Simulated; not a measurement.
**CdCl2: the effect of strain**

Crystal: CdCl2.

```
CELL_PARAMETERS angstrom
1.84800 1.06694 5.82000
-1.84800 1.06694 5.82000
0.00000 -2.13389 5.82000
ATOMIC_POSITIONS crystal
Cd 0.00000 0.00000 0.00000
Cl 0.75000 0.75000 0.75000
Cl 0.25000 0.25000 0.25000
```

The cell isn't the ideal one: strained by -4 %.

Alike in all runs:

| Property | Result |
| --- | --- |
| Program | unnamed code |
| Task | relaxation of the atoms |
| Functional | PBE |
| Potentials or basis | built-in PAW |
| Cutoff | 420 eV (not typed: the program's choice for these potentials) |
| k mesh | 8 × 8 × 8 |
| Occupations | fermi-dirac, width 0.05 eV |
| Spin | no spin polarisation |

Each run relaxes the cell or the atoms first.

```tsv
strain	gap on the mesh (eV)	pressure (GPa)
-0.04	3.61	5.0
-0.02	?	?
-0.01	3.51	2.5
```

What does the run with strain -0.02 give?

gap on the mesh 3.55 eV; pressure 3.3 GPa.

Caveats: the thresholds are loose for stress.

A k mesh can miss the band edges.

Cost: 3 timed runs behind this (PBE relaxation; inputs of 3 atoms) needed 6.5 to 7 s of wall time each, on 2 threads of Arm Neoverse V2. The hosts were shared with other jobs. The program was a development build.
